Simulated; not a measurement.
## AlNi3: the effect of functional

Crystal: AlNi3.

```xyz
4
Lattice="3.5922 0.0000 0.0000 0.0000 3.5922 0.0000 0.0000 0.0000 3.5922" Properties=species:S:1:pos:R:3 pbc="T T T"
Ni    1.7961    1.7961    0.0000
Ni    1.7961    0.0000    1.7961
Ni    0.0000    1.7961    1.7961
Al    0.0000    0.0000    0.0000
```

The cell is a database's computed one.

The cell isn't the ideal one: volume scaled by 1.06.

Alike in all runs:

* Program: an electronic-structure code
* Task: single point
* Potentials or basis: all-electron LAPW, scalar-relativistic
* Basis error allowed: 0.002 eV/atom
* k mesh: 8 × 8 × 8
* Occupations: fermi-dirac, width 0.05 eV
* Spin: collinear spin, ferromagnetic start
* Starting moments: [1.0, 1.0, 1.0, 0.0] μB

| functional | cutoff | pressure (GPa) | moment (μB) |
| --- | --- | --- | --- |
| LDA | 274 eV (chosen from the basis error) | ? | ? |
| PBEsol | 273 eV (chosen from the basis error) | -10.9 | 0.72 |
| r2SCAN | 273 eV (chosen from the basis error) | -9.8 | 0.92 |

What does the run with functional LDA give?

Pressure -16.9 GPa; moment 0.58 μB.

Wall times with 4 atoms in the input: LDA single point, 11 s; PBEsol single point, 11 s; r2SCAN single point, 18 s. They ran on 4 threads of Intel Xeon Platinum 8488C (Sapphire Rapids). This isn't a like-for-like benchmark. The hosts were shared, so the times are rough. The program was a development build.
